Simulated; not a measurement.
**CaCd at several levels of theory**

One geometry, relaxed with PBE, and single points on it; plane waves with PAW potentials, scalar-relativistic unless the row names spin-orbit coupling. No spin polarisation. Meshes are on the primitive cell of 2 atoms. Gaps are the least over mesh and band path; pressure is positive in compression. Smearing is Gaussian, 0.10 eV.

```xyz
2
Lattice="3.8482 0.0000 0.0000 0.0000 3.8482 0.0000 0.0000 0.0000 3.8482" Properties=species:S:1:pos:R:3 pbc="T T T"
Ca    0.0000    0.0000    0.0000
Cd    1.9241    1.9241    1.9241
```

| level | cutoff (eV) | k mesh | gap (eV) | pressure (GPa) | rough cost with bands (core-min) |
| --- | --- | --- | --- | --- | --- |
| PBE | 420 | 12×12×12 | 0 | 0.0 | 0.3 |

Task: What do r2SCAN, PBE with spin-orbit coupling, PBEsol give on the same cell?

Result:
```json
{"level": "r2SCAN", "cutoff (eV)": "500", "k mesh": "12×12×12", "gap (eV)": "0", "pressure (GPa)": "-0.8", "rough cost with bands (core-min)": "0.7"}
{"level": "PBE with spin-orbit coupling", "cutoff (eV)": "420", "k mesh": "12×12×12", "gap (eV)": "0", "pressure (GPa)": "0.0", "rough cost with bands (core-min)": "0.9"}
{"level": "PBEsol", "cutoff (eV)": "420", "k mesh": "12×12×12", "gap (eV)": "0", "pressure (GPa)": "-1.9", "rough cost with bands (core-min)": "0.4"}
```

Hardware for the timed runs behind this: one thread of Arm Neoverse V1. The hosts were shared, and the program was a development build.
